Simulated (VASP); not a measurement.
# KBr: convergence, equation of state

KBr, Fm-3m (no. 225), 2 atoms in the cell. RPBE; PAW potentials Br_GW, K_sv_GW (PBE set). VASP 6.6.1.

Wanted: equilibrium volume within 0.5 %; bulk modulus within 2.5 %.

What the run is for: choice of potentials; Accuracy asked: standard; Volumes (times the given one): 0.91, 0.94, 0.97, 1, 1.03, 1.06, 1.09.

## Potentials and cutoff

| Potentials and cutoff | Equilibrium volume (Å³/atom) | Bulk modulus (GPa) | Time (s) |
|---|---|---|---|
| Br_GW K_sv_GW, ENCUT 450 | 41.46 | 10.53 | 124 |
| Br K_sv, ENCUT 450 | 41.62 | 10.53 | 99 |
| Br K_pv, ENCUT 450 | 42.01 | 10.52 | 90 |

## Question

For each series: keep the first row unless others stay within the tolerance and take at least 30 % less time, and then take the fastest.

## Answer

- Potentials and cutoff: Br_GW K_sv_GW, ENCUT 450

The chosen settings are those of the reference run.

## The input

INCAR:
```
SYSTEM = KBr
GGA = RP
ISMEAR = 0
SIGMA = 0.03
LWAVE = .False.
LCHARG = .False.
ISIF = 2
NSW = 0
ENCUT = 450
PREC = Accurate
LASPH = .True.
LREAL = .False.
ALGO = Normal
EDIFF = 1E-7
NELM = 120
GGA_COMPAT = .False.
EFERMI = MIDGAP
```

KPOINTS:
```
k-points
0
Gamma
  6 6 6
```

POSCAR.step1:
```
KBr
1.0
    0.0000000000      3.1978719575      3.1978719575
    3.1978719575      0.0000000000      3.1978719575
    3.1978719575      3.1978719575      0.0000000000
Br K
1 1
Direct
    0.5000000000      0.5000000000      0.5000000000
    0.0000000000      0.0000000000      0.0000000000
```

POSCAR.step2:
```
KBr
1.0
    0.0000000000      3.2326341588      3.2326341588
    3.2326341588      0.0000000000      3.2326341588
    3.2326341588      3.2326341588      0.0000000000
Br K
1 1
Direct
    0.5000000000      0.5000000000      0.5000000000
    0.0000000000      0.0000000000      0.0000000000
```

POSCAR.step3:
```
KBr
1.0
    0.0000000000      3.2666643875      3.2666643875
    3.2666643875      0.0000000000      3.2666643875
    3.2666643875      3.2666643875      0.0000000000
Br K
1 1
Direct
    0.5000000000      0.5000000000      0.5000000000
    0.0000000000      0.0000000000      0.0000000000
```

POSCAR.step4:
```
KBr
1.0
    0.0000000000      3.3000000000      3.3000000000
    3.3000000000      0.0000000000      3.3000000000
    3.3000000000      3.3000000000      0.0000000000
Br K
1 1
Direct
    0.5000000000      0.5000000000      0.5000000000
    0.0000000000      0.0000000000      0.0000000000
```

POSCAR.step5:
```
KBr
1.0
    0.0000000000      3.3326753924      3.3326753924
    3.3326753924      0.0000000000      3.3326753924
    3.3326753924      3.3326753924      0.0000000000
Br K
1 1
Direct
    0.5000000000      0.5000000000      0.5000000000
    0.0000000000      0.0000000000      0.0000000000
```

POSCAR.step6:
```
KBr
1.0
    0.0000000000      3.3647223140      3.3647223140
    3.3647223140      0.0000000000      3.3647223140
    3.3647223140      3.3647223140      0.0000000000
Br K
1 1
Direct
    0.5000000000      0.5000000000      0.5000000000
    0.0000000000      0.0000000000      0.0000000000
```

POSCAR.step7:
```
KBr
1.0
    0.0000000000      3.3961701397      3.3961701397
    3.3961701397      0.0000000000      3.3961701397
    3.3961701397      3.3961701397      0.0000000000
Br K
1 1
Direct
    0.5000000000      0.5000000000      0.5000000000
    0.0000000000      0.0000000000      0.0000000000
```

Commands (each step's output is kept before the next begins):
```
cat potpaw_PBE.64/Br_GW/POTCAR potpaw_PBE.64/K_sv_GW/POTCAR > POTCAR
cp POSCAR.step1 POSCAR
mpirun -np 1 vasp_std > vasp.out
cp POSCAR.step2 POSCAR
mpirun -np 1 vasp_std > vasp.out
cp POSCAR.step3 POSCAR
mpirun -np 1 vasp_std > vasp.out
cp POSCAR.step4 POSCAR
mpirun -np 1 vasp_std > vasp.out
cp POSCAR.step5 POSCAR
mpirun -np 1 vasp_std > vasp.out
cp POSCAR.step6 POSCAR
mpirun -np 1 vasp_std > vasp.out
cp POSCAR.step7 POSCAR
mpirun -np 1 vasp_std > vasp.out
```

Limits: Total energies under different potentials can't be compared; the cell and the gap can; the minimum lies near or beyond the end of the volumes run, so volume and modulus are extrapolated and a better centred series is needed.

The chosen input took VASP 6.6.1 124 s on 1 core (Intel Xeon Platinum 8175M @ 2.50GHz (Skylake/Cascade Lake)), a shared host.
